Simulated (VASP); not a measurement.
TiMo: equation of state with PBE

The system is TiMo.

```xyz
2
Lattice="1.5936 -2.3604 0.0000 1.5936 2.3604 0.0000 0.0000 0.0000 4.2507" Properties=species:S:1:pos:R:3 pbc="T T T"
Mo    0.0000    0.0000    0.0000
Ti    1.5936    0.0000    2.1254
```

The cell comes from a database or a generator and needn't be the stable form of this composition.

```yaml
Program: VASP 6.6.1
Task: equation of state
Functional: PBE
Potentials_or_basis: VASP PAW PBE potentials, release 64 (Mo_sv, Ti_sv)
Cutoff: 520 eV
k_mesh: 10 × 10 × 6
Occupations: fermi-dirac, width 0.05 eV
Spin: no spin polarisation
Further_INCAR_settings: ALGO = Normal; EDIFF = 1e-07; NBANDS = 20
```

The equilibrium volume is 15.98 Å³/atom, the bulk modulus at fixed shape and positions is 174 GPa and the pressure derivative of the bulk modulus is 3.8.

Energy against volume, from the lowest point:
| volume (Å³/atom) | energy (meV/atom) |
| --- | --- |
| 15.030 | 33.65 |
| 15.350 | 14.26 |
| 15.669 | 3.31 |
| 15.989 | 0.00 |
| 16.309 | 3.63 |
| 16.629 | 13.57 |
| 16.948 | 29.23 |

All runs of the series together: 5.2 min on 1 thread of Intel(R) Xeon(R) Platinum 8488C (Sapphire Rapids), on a shared host.

Caveat: the cell was scaled at fixed shape and fractional positions, which overstates the stiffness of a crystal with free parameters, most of all of layers and chains.
